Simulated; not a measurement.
# AlGaAs2 (R3m): reference runs

Reference runs on AlGaAs2: the cell as given and a disturbed copy.

Program: an electronic-structure code. These are calculated values, not measurements. Logs are shortened: lines on timing, memory, paths and dates and some standing lists are left out, and cuts for length are marked.

**1. The structure**

Symmetry: R3m, No. 160, trigonal system. The conventional cell has a = 4.011 Å, b = 4.011 Å, c = 19.638 Å, α = 90.00°, β = 90.00°, γ = 120.00°. As (site symmetry 3m) has 3 Al at 2.45 Å and 1 Ga at 2.46 Å as nearest neighbours. Around As (site symmetry 3m) lie 1 Al at 2.46 Å and 3 Ga at 2.46 Å. Ga (site symmetry 3m) is surrounded by 4 As at 2.46 Å. Around Al (site symmetry 3m) lie 4 As at 2.45 to 2.46 Å.

The cell comes from a database or a generator and needn't be the stable form of this composition.

**2. Single point, PBEsol**

Contents of input.yaml:

```yaml
crystal:
  lattice:
    - [2.0056614335, 1.1579691685, 6.5458783057]
    - [-2.0056614335, 1.1579691685, 6.5458783057]
    - [0.0, -2.3159383371, 6.5458783057]
  atoms:
    - { symbol: As, position: [0.37473107, 0.37473107, 0.37473107] }
    - { symbol: As, position: [0.87515576, 0.87515576, 0.87515576] }
    - { symbol: Ga, position: [0.49987105, 0.49987105, 0.49987105] }
    - { symbol: Al, position: [0.00024112, 0.00024112, 0.00024112] }
hamiltonian:
  xc: pbesol
  pseudopotentials: { kind: paw }
kpoints:
  mp_grid: { grid: [8, 8, 8] }
scf:
  occupations: { method: fermi_dirac, width: 0.05 }
output:
  forces: true
  stress: true
  eigenvalues: true
  write_density: true
  write_potential: true
  elf: true
  volumetric_format: npy
```

Potentials or basis: built-in PAW.

Started as:

```bash
$ dft run input.yaml --threads 2 --pin off --max-ram 5632MiB --backend cpu --events-out ev --progress --plain --runs-dir out
```

Standard output:

```text
Warning: RAYON_NUM_THREADS=2 ignored (pool sized by the plan → 2); use --threads N
basis.fft_grid_basis auto: the FFT boxes are laid along the combinations [[1, -1, 0], [0, 1, 0], [0, -1, 1]] of the cell's own vectors, 4.011, 6.943 and 4.011 Å long. The dense box has 27×48×27 points. Along the cell's own vectors, as sized, it would have 48×48×48, 3.16 times as many. Of the 6 symmetry operations that the crystal satisfies within crystal.symmetry.tolerance (time reversal apart; of a slab, those that keep its plane) the dense box along the cell's own vectors carries 6, and the one as laid loses 4 of those. basis.fft_grid_basis: typed keeps the cell's own vectors: state it where this run's energies or levels are differenced outside the engine with another run's, or held beside a run that keeps those vectors. Those combinations have planes normal to reciprocal vector 3, as the cell's own vectors have. Each planar average written beside output.write_density, output.write_potential has a row for each plane of the box: 27. The volumetric files lie along those combinations, not along the cell's own vectors: a cube or XSF file states them, and fields.json those of NumPy files.
Engine: dft, aarch64-unknown-linux-gnu
Pseudopotentials: kind: paw
Pseudopotential: As, paw, valence charge 15, recommended cutoff 420 eV (normal), As.paw
Pseudopotential: Ga, paw, valence charge 13, recommended cutoff 420 eV (normal), Ga.paw
Pseudopotential: Al, paw, valence charge 3, recommended cutoff 420 eV (normal), Al.paw
Functional definition: PBEsol
  exchange = pbesol_x
  correlation = pbesol_c
Crystal: 4 atoms, lattice volume = 91.217 Å³
Basis set: ecut = 420 eV, 1779 PW (Γ), FFT grids on a1−a2, a2, −a2+a3, exchange–correlation on 54×96×54 points (8 copies of the dense FFT grid, shifted against one another)
Bands: 28, of which v1, the nominal top of the filled ones, is band 23 counted from 1 (22 counted from 0)
Symmetry: 6 space group operations
Space group: R3m (ITA 160), of the structure as read, at distance tolerance 4.5e-5 Å
k-points: 65 of 512 (time reversal used)
Non-local potential: As, projectors of the file, l = 0: 2, l = 1: 2, l = 2: 3, l = 3: 1
Non-local potential: Ga, projectors of the file, l = 0: 2, l = 1: 2, l = 2: 3, l = 3: 1
Non-local potential: Al, projectors of the file, l = 0: 2, l = 1: 2, l = 2: 1
PAW form: soft (Blöchl's): semilocal exchange-correlation on the pseudo side does not see the compensation charge
PAW frozen core: As, regenerated for the run's functional, and the local potential with it (the file was generated under x = pbe(κ = 0.804, μ = 0.2195149727645171), c = pbe(β = 0.06672455060314922))
PAW frozen core: Ga, regenerated for the run's functional, and the local potential with it (the file was generated under x = pbe(κ = 0.804, μ = 0.2195149727645171), c = pbe(β = 0.06672455060314922))
PAW frozen core: Al, regenerated for the run's functional, and the local potential with it (the file was generated under x = pbe(κ = 0.804, μ = 0.2195149727645171), c = pbe(β = 0.06672455060314922))
PAW one-centre angular grid: As, 590 points (default); XC on 64 Gauss nodes
PAW one-centre angular grid: Ga, 590 points (default); XC on 64 Gauss nodes
PAW one-centre angular grid: Al, 110 points (default); XC on 64 Gauss nodes
Initial density: superposition of atomic densities (neutral atoms: chi_scale 0, normalization atom), corrected by the library's trained network
Initial wavefunctions: pseudopotential atomic-orbital guess
Functional: x = pbesol(κ = 0.804, μ = 0.12345679012345678), c = pbesol(β = 0.046)
SCF iter   1: F=—  HF=-13895.292930 eV  |F-HF|=—  |Δ(HF+E_count)|=         —  Δρ=3.02e-3  dr2=1.59e-2  ethr=1.77e-3  ⟨swp⟩=6.2  Hψ=7935  notcnv=0
preconditioner: auto → Resta (q_TF=auto, 2.434 Å⁻¹)  ε∞=3.5  [insulator: Δε(μ)=0.778 eV  Ē_g=12.484 eV  σ=0.050 eV  W_gap=1.00  n_scr=28 (ndim 8)  ℏωp=19.8 eV  f_vac=0.039  D(μ)=0.00/eV (n_scr^D=0)  ε∞_Penn≈3.5]
SCF iter   2: F=—  HF=-13895.287676 eV  |F-HF|=—  |Δ(HF+E_count)|=   5.25e-3  Δρ=1.63e-3  dr2=4.13e-3  ethr=3.45e-5  ⟨swp⟩=2.3  Hψ=3795  notcnv=0  defer=9
SCF iter   3: F=—  HF=-13895.287095 eV  |F-HF|=—  |Δ(HF+E_count)|=   5.81e-4  Δρ=5.63e-4  dr2=4.53e-4  ethr=8.98e-6  ⟨swp⟩=2.0  Hψ=2607  notcnv=0  defer=10
SCF iter   4: F=—  HF=-13895.287094 eV  |F-HF|=—  |Δ(HF+E_count)|=   1.13e-6  Δρ=2.36e-4  dr2=7.17e-5  ethr=9.85e-7  ⟨swp⟩=2.0  Hψ=2617  notcnv=0  defer=10
SCF iter   5: F=—  HF=-13895.287064 eV  |F-HF|=—  |Δ(HF+E_count)|=   2.98e-5  Δρ=1.12e-4  dr2=1.01e-5  ethr=1.56e-7  ⟨swp⟩=2.0  Hψ=2620  notcnv=0  defer=12
SCF iter   6: F=—  HF=-13895.287076 eV  |F-HF|=—  |Δ(HF+E_count)|=   1.17e-5  Δρ=2.09e-5  dr2=3.99e-7  ethr=2.20e-8  ⟨swp⟩=2.0  Hψ=2619  notcnv=0  defer=13
SCF iter   7: F=-13895.287077 eV  HF=-13895.287077 eV  |F-HF|=3.06e-8  |Δ(HF+E_count)|=   4.71e-7  Δρ=5.96e-6  dr2=2.97e-8  ethr=2.17e-10  ⟨swp⟩=11.4  Hψ=15559  notcnv=0
SCF 1 converged in 7 iterations: F = -13895.287077 eV  dr2 = 2.97e-8
  Residual-converged pass: ⟨swp⟩=1.0  Hψ=2082  notcnv=0  max |occ|·‖R‖ = 7.0e-9 eV (tolerance 1.0e-8 eV)  dr2=2.97e-8  dr2_onsite=2.85e-8  max |Δocc| = 1.2e-13
SCF converged after 7 iterations
Free energy (F): -13895.287077 eV
Harris-Foulkes:  -13895.287077 eV  (|F-HF|=3.06e-8)
Internal energy: -13895.287074 eV  (E = F + TS)
E sigma→0 (E₀):  -13895.287075 eV
Entropy (-TS):   -0.000003 eV (-0.001 meV/atom)
Fermi energy:    7.517028 eV
--- Per-component energies (eV) ---
  E_band       = -595.391792
  E_kinetic    = 345.729779
  E_local      = -6401.129704  (includes V_loc(G=0)·N_el)
  E_nonlocal   = -899.771496
  E_hartree    = 3279.800415
  E_xc         = -265.016284
  E_vxc        = -245.498058  (∫ρ·V_xc dr)
  E_paw        = -5991.200650  (= ΣΔE_a)
  E_vpaw       = 45.682926  (= ΣTr[D̂ρ^β])
  E_aug_tail   = -0.000127  (compensation charges beyond the density's cutoff)
  E_ewald      = -3966.513982
  E_core_change = 2.814974  (= ΣΔE_core)
  E_smearing   = -0.000003  (= −TS)
  E_closure    = 0.000000  (closes the sum)
  Σ components = -13895.287077   (vs F -13895.287077, Δ=0.00e0)
--- Forces (eV/Å), atoms counted from 1 ---
  atom   1  As     0.00000000    -0.00000000     0.03316184
  atom   2  As     0.00000000     0.00000000    -0.03993212
  atom   3  Ga     0.00000000     0.00000000    -0.00504802
  atom   4  Al     0.00000000    -0.00000000     0.01183194
  max |Σ_I F_I| component: 1.36e-5 eV/Å
--- Stress (GPa, compression-positive) ---
       -0.146269       0.000000       0.000000
        0.000000      -0.146269      -0.000000
       -0.000000      -0.000000      -0.114524
  P = ⅓ Tr σ = -0.1357 GPa (-1.357 kbar)
--- Band table (eV; the first three rows and the last of 65) ---
  k-point 0: bands = ["-27.7995", "-27.7995", "-27.7771", "-27.7754", "-27.7754", "-27.6523", "-27.6399", "-27.6399", "-27.6219", "-27.6219", "-7.5413", "-7.4913", "-7.4913", "-7.4270", "-7.4270", "-5.2179", "-3.6159", "0.9686", "6.0705", "6.0705", "7.0491", "7.0731", "7.0731", "7.8824", "8.9158", "11.0408", "11.0408", "11.0445"]
  k-point 1: bands = ["-27.7995", "-27.7993", "-27.7770", "-27.7754", "-27.7754", "-27.6522", "-27.6400", "-27.6399", "-27.6219", "-27.6217", "-7.5421", "-7.4956", "-7.4874", "-7.4291", "-7.4266", "-5.0636", "-3.5215", "1.0811", "4.9902", "5.5923", "5.8832", "6.7168", "6.7940", "9.0977", "9.8036", "10.7646", "11.4247", "11.5648"]
  k-point 2: bands = ["-27.7995", "-27.7988", "-27.7767", "-27.7756", "-27.7754", "-27.6519", "-27.6402", "-27.6399", "-27.6219", "-27.6213", "-7.5500", "-7.4989", "-7.4786", "-7.4337", "-7.4250", "-4.6251", "-3.2905", "1.2867", "3.6338", "3.8665", "5.5191", "6.0607", "6.0671", "9.5259", "10.0232", "10.7654", "12.5185", "12.5726"]
  k-point 64: bands = ["-27.7995", "-27.7995", "-27.7771", "-27.7754", "-27.7754", "-27.6523", "-27.6399", "-27.6399", "-27.6219", "-27.6219", "-7.5428", "-7.4913", "-7.4913", "-7.4270", "-7.4270", "-4.7327", "-4.4163", "2.9899", "3.6206", "6.3473", "6.3473", "6.6272", "6.6272", "8.6393", "9.3634", "11.6935", "11.6935", "11.8508"]
```

Wall time 9 s (2 threads of Arm Neoverse V2, shared host); peak memory 0.43 GiB.

Results:

```yaml
Free_energy: -13895.2871 eV
Pressure: -0.1 GPa
Largest_force: 0.040 eV/Å
Band_gap_on_the_k_mesh: 0.81 eV, direct
```

Forces in eV/Å, atoms in the order of the input:
```
As   0.000  0.000  0.033
As   0.000  0.000 -0.040
Ga   0.000  0.000 -0.005
Al   0.000  0.000  0.012
```

Levels at points of the mesh, in eV from the valence-band top:
| k point | band 19 | band 20 | band 21 | band 22 | band 23 | band 24 | band 25 | band 26 | band 27 | band 28 |
| --- | --- | --- | --- | --- | --- | --- | --- | --- | --- | --- |
| (0.00, 0.00, 0.00) | -1.00 | -1.00 | -0.02 | 0.00 | 0.00 | 0.81 | 1.84 | 3.97 | 3.97 | 3.97 |
| (0.00, 0.00, -0.50) | -5.24 | -3.08 | -2.89 | -1.87 | -1.78 | 2.21 | 2.38 | 4.81 | 4.93 | 5.99 |
| (0.00, -0.50, -0.50) | -5.72 | -2.42 | -2.42 | -0.98 | -0.98 | 1.21 | 1.38 | 2.12 | 4.59 | 4.62 |
| (-0.50, -0.50, -0.50) | -3.45 | -0.73 | -0.73 | -0.45 | -0.45 | 1.57 | 2.29 | 4.62 | 4.62 | 4.78 |

Caveat: the PAW data sets come from PBE, with cores solved anew for the run's functional, which leaves a small shift of forces and pressure. A k mesh can miss the band edges.

**3. Single point, PBEsol (atoms moved at random, drawn with an rms of 0.05 Å)**

Contents of input.yaml:

```yaml
crystal:
  lattice:
    - [2.0056614335, 1.1579691685, 6.5458783057]
    - [-2.0056614335, 1.1579691685, 6.5458783057]
    - [0.0, -2.3159383371, 6.5458783057]
  atoms:
    - { symbol: As, position: [0.377054, 0.381545, 0.365314] }
    - { symbol: As, position: [0.862854, 0.887183, 0.871442] }
    - { symbol: Ga, position: [0.506527, 0.494033, 0.504097] }
    - { symbol: Al, position: [0.009143, -0.010642, -0.002777] }
hamiltonian:
  xc: pbesol
  pseudopotentials: { kind: paw }
kpoints:
  mp_grid: { grid: [8, 8, 8] }
scf:
  occupations: { method: fermi_dirac, width: 0.05 }
output:
  forces: true
  stress: true
  eigenvalues: true
```

Potentials or basis: built-in PAW.

Started as:

```bash
$ dft run input.yaml --threads 2 --pin off --max-ram 5632MiB --backend cpu --events-out ev --progress --plain --runs-dir out
```

Standard output:

```text
Warning: RAYON_NUM_THREADS=2 ignored (pool sized by the plan → 2); use --threads N
basis.fft_grid_basis auto: the FFT boxes are laid along the combinations [[1, 0, -1], [0, 1, -1], [0, 0, 1]] of the cell's own vectors, 4.011, 4.011 and 6.943 Å long. The dense box has 27×27×48 points. Along the cell's own vectors, as sized, it would have 48×48×48, 3.16 times as many. basis.fft_grid_basis: typed keeps the cell's own vectors: state it where this run's energies or levels are differenced outside the engine with another run's, or held beside a run that keeps those vectors.
Engine: dft, aarch64-unknown-linux-gnu
Pseudopotentials: kind: paw
Pseudopotential: As, paw, valence charge 15, recommended cutoff 420 eV (normal), As.paw
Pseudopotential: Ga, paw, valence charge 13, recommended cutoff 420 eV (normal), Ga.paw
Pseudopotential: Al, paw, valence charge 3, recommended cutoff 420 eV (normal), Al.paw
Functional definition: PBEsol
  exchange = pbesol_x
  correlation = pbesol_c
Crystal: 4 atoms, lattice volume = 91.217 Å³
Basis set: ecut = 420 eV, 1779 PW (Γ), FFT grids on a1−a3, a2−a3, a3, exchange–correlation on 54×54×96 points (8 copies of the dense FFT grid, shifted against one another)
Bands: 28, of which v1, the nominal top of the filled ones, is band 23 counted from 1 (22 counted from 0)
Symmetry: 1 space group operations
Space group: P1 (ITA 1), of the structure as read, at distance tolerance 4.5e-5 Å
k-points: 260 of 512 (time reversal used)
[... 37 lines left out ...]
  E_vxc        = -245.530626  (∫ρ·V_xc dr)
  E_paw        = -5991.137300  (= ΣΔE_a)
  E_vpaw       = 45.792741  (= ΣTr[D̂ρ^β])
  E_aug_tail   = -0.000115  (compensation charges beyond the density's cutoff)
  E_ewald      = -3957.719166
  E_core_change = 2.814974  (= ΣΔE_core)
  E_smearing   = -0.000015  (= −TS)
  E_closure    = 0.000000  (closes the sum)
  Σ components = -13895.228569   (vs F -13895.228569, Δ=0.00e0)
--- Forces (eV/Å), atoms counted from 1 ---
  atom   1  As     0.45580232    -0.27767800     0.06778925
  atom   2  As     0.74821326    -0.21144708     0.21714103
  atom   3  Ga    -0.71639878     0.22932691    -0.52413797
  atom   4  Al    -0.48761046     0.25979619     0.23922728
  max |Σ_I F_I| component: 1.96e-5 eV/Å
--- Stress (GPa, compression-positive) ---
        0.790125      -1.418184       1.016101
       -1.418183      -0.318390      -0.417462
        1.016099      -0.417455      -0.446941
  P = ⅓ Tr σ = 0.0083 GPa (0.083 kbar)
--- Band table (eV; the first three rows and the last of 260) ---
  k-point 0: bands = ["-27.9032", "-27.8991", "-27.8752", "-27.8695", "-27.8670", "-27.5590", "-27.5509", "-27.5439", "-27.5289", "-27.5275", "-7.6362", "-7.5940", "-7.5823", "-7.5170", "-7.5163", "-5.2541", "-3.6003", "1.0229", "5.9261", "6.2440", "6.8365", "7.1328", "7.2034", "7.7632", "8.9793", "10.9219", "10.9890", "11.1774"]
  k-point 1: bands = ["-27.9031", "-27.8991", "-27.8752", "-27.8694", "-27.8670", "-27.5588", "-27.5509", "-27.5439", "-27.5288", "-27.5274", "-7.6398", "-7.5914", "-7.5812", "-7.5185", "-7.5167", "-5.0993", "-3.5076", "1.1362", "4.9334", "5.6524", "5.8673", "6.6273", "6.8751", "8.9964", "9.8495", "10.7403", "11.3301", "11.5750"]
  k-point 2: bands = ["-27.9029", "-27.8989", "-27.8752", "-27.8692", "-27.8671", "-27.5586", "-27.5510", "-27.5440", "-27.5288", "-27.5270", "-7.6527", "-7.5849", "-7.5747", "-7.5234", "-7.5156", "-4.6584", "-3.2814", "1.3322", "3.5131", "4.0086", "5.4746", "5.9785", "6.1582", "9.4082", "10.0382", "10.7600", "12.4636", "12.6096"]
  k-point 259: bands = ["-27.9032", "-27.8992", "-27.8752", "-27.8695", "-27.8670", "-27.5589", "-27.5509", "-27.5439", "-27.5289", "-27.5275", "-7.6380", "-7.5939", "-7.5823", "-7.5169", "-7.5163", "-4.8558", "-4.3066", "3.0217", "3.6730", "6.2272", "6.4250", "6.5930", "6.6761", "8.4548", "9.4667", "11.4724", "11.6970", "11.8473"]
```

It took 23 s on 2 threads of Arm Neoverse V2, shared host; peak memory 0.72 GiB.

What came out:

| Quantity | Value |
| --- | --- |
| Free energy | -13895.2286 eV |
| Pressure | 0.0 GPa |
| Largest force | 0.917 eV/Å |
| Band gap on the k mesh | 0.56 eV, direct |

Forces on the atoms (eV/Å):
```
As   0.456 -0.278  0.068
As   0.748 -0.211  0.217
Ga  -0.716  0.229 -0.524
Al  -0.488  0.260  0.239
```

Levels at points of the mesh, in eV from the valence-band top:
| k point | band 19 | band 20 | band 21 | band 22 | band 23 | band 24 | band 25 | band 26 | band 27 | band 28 |
| --- | --- | --- | --- | --- | --- | --- | --- | --- | --- | --- |
| (0.00, 0.00, 0.00) | -1.28 | -0.96 | -0.37 | -0.07 | 0.00 | 0.56 | 1.78 | 3.72 | 3.79 | 3.97 |
| (0.00, 0.00, -0.50) | -5.21 | -3.18 | -3.01 | -2.12 | -1.84 | 1.99 | 2.19 | 4.67 | 4.85 | 5.85 |
| (0.00, -0.50, 0.00) | -5.36 | -3.13 | -3.01 | -2.05 | -1.75 | 2.19 | 2.32 | 4.58 | 4.71 | 5.93 |
| (0.00, -0.50, -0.50) | -5.71 | -2.62 | -2.49 | -1.25 | -0.99 | 1.00 | 1.19 | 2.07 | 4.24 | 4.61 |
| (-0.50, 0.00, 0.00) | -5.21 | -3.23 | -2.96 | -2.18 | -1.84 | 1.93 | 2.18 | 4.71 | 4.88 | 5.78 |
| (-0.50, 0.00, -0.50) | -5.80 | -2.60 | -2.51 | -1.10 | -1.04 | 1.05 | 1.33 | 2.08 | 4.51 | 4.59 |
| (-0.50, -0.50, 0.00) | -5.73 | -2.59 | -2.51 | -1.26 | -0.96 | 1.04 | 1.22 | 2.05 | 4.24 | 4.65 |
| (-0.50, -0.50, -0.50) | -3.53 | -0.98 | -0.78 | -0.61 | -0.53 | 1.25 | 2.26 | 4.27 | 4.49 | 4.64 |

Caveat: the PAW data sets come from PBE, with cores solved anew for the run's functional, which leaves a small shift of forces and pressure.
